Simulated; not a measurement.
**ZrO2: the effect of functional**

The system is ZrO2.

```
Zr O
1.0
     0.00000    2.56193    2.56193
     2.56193    0.00000    2.56193
     2.56193    2.56193    0.00000
Zr O
1 2
Cartesian
  0.0000 0.0000 0.0000
  3.8429 3.8429 3.8429
  1.2810 1.2810 1.2810
```

Measurements of this composition are mostly on another form, of space group No. 14.

The cell isn't the ideal one: volume scaled by 1.02.

Alike in all runs:

```yaml
Program: an electronic-structure code
Task: single point
Potentials_or_basis: all-electron LAPW, scalar-relativistic
Basis_error_allowed: 0.002 eV/atom
k_mesh: 9 × 9 × 9
Occupations: fermi-dirac, width 0.05 eV
Spin: no spin polarisation
```

```csv
functional,cutoff,gap on the mesh (eV),pressure (GPa)
LDA,285 eV (chosen from the basis error),3.24,-13.8
PBEsol,286 eV (chosen from the basis error),3.28,-8.3
r2SCAN,286 eV (chosen from the basis error),?,?
```

**Question.** What does the run with functional r2SCAN give?

**Answer.** gap on the mesh 3.87 eV; pressure -5.1 GPa.

Caveats: an odd mesh through Γ misses points on the zone boundary, where band edges often lie.

Wall-clock times with 3 atoms in the input: LDA single point, 7.2 s; PBEsol single point, 7.8 s; r2SCAN single point, 10 s. They ran on 2 threads of Intel Xeon Platinum 8375C (Ice Lake). This isn't a like-for-like benchmark. The hosts were shared, so the times are rough. The program was a development build.
